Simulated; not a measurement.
**MgZn2: convergence with k mesh**

Input of the first run (k mesh 3 × 3 × 1); the others differ in this setting and in those tied to it:

input.yaml

```yaml
crystal:
  lattice:
    - [2.9478741982, 0.0, 0.0]
    - [-1.4739370991, 2.5529339428, 0.0]
    - [0.0, 0.0, 13.851021]
  atoms:
    - { symbol: Zn, position: [0.653501, 0.324051, 0.156363] }
    - { symbol: Zn, position: [0.659703, 0.332484, 0.503303] }
    - { symbol: Zn, position: [0.663671, 0.32081, 0.844521] }
    - { symbol: Zn, position: [0.016649, 0.001039, 0.001378] }
    - { symbol: Mg, position: [0.013556, 0.015558, 0.328579] }
    - { symbol: Mg, position: [-0.009203, 0.007176, 0.668513] }
hamiltonian:
  xc: pbesol
  pseudopotentials: { kind: paw }
kpoints:
  mp_grid: { grid: [3, 3, 1] }
scf:
  occupations: { method: fermi_dirac, width: 0.1 }
output:
  forces: true
  stress: true
  eigenvalues: true
```

Potentials or basis: built-in PAW.

Command:

```console
$ dft run input.yaml --threads 2 --pin off --max-ram 5632MiB --backend cpu --events-out ev --progress --plain --runs-dir out
```

The cell isn't the ideal one: atoms moved at random, drawn with an rms of 0.05 Å.

The cell comes from a database or a generator and needn't be the stable form of this composition.

Hardware: 2 threads of Arm Neoverse V2 (shared host).

```
     k mesh  energy less the tightest run, at zero smearing (meV/atom)  pressure (GPa)  largest force (eV/Å)  SCF cycles  CPU time (s)  peak memory (GiB)
  3 × 3 × 1                                                     221.52           -1.45                 0.232           9           2.4               0.31
  4 × 4 × 1                                                     -34.23           -3.68                 0.419           9           3.7               0.32
  5 × 5 × 1                                                     -26.54           -3.01                 0.277           9           5.3               0.33
  6 × 6 × 2                                                      28.25           -2.81                 0.334           8            14               0.39
  8 × 8 × 2                                                     -19.50           -3.09                 0.221          10            28               0.46
  9 × 9 × 2                                                       8.86           -3.07                 0.276           9            34               0.49
12 × 12 × 3                                                      -2.40           -3.04                 0.269           9            89               0.82
14 × 14 × 3                                                      -0.64           -2.98                 0.273           9           120                  1
17 × 17 × 4                                                       0.00           -2.95                 0.281           9           230                1.7
```

Against the tightest run, the energy stays within 1 meV/atom from 14 × 14 × 3 on; the pressure stays within 0.1 GPa from 12 × 12 × 3 on. Not settled before the last step: the largest force (to 0.005 eV/Å). Meshes of other sizes hit other points, so gaps and Fermi surfaces needn't settle smoothly. The tightest run that finished is the yardstick and may itself not be fully converged.

Caveat, for the tightest run too: the PAW data sets come from PBE, with cores solved anew for the run's functional, which leaves a small shift of forces and pressure.
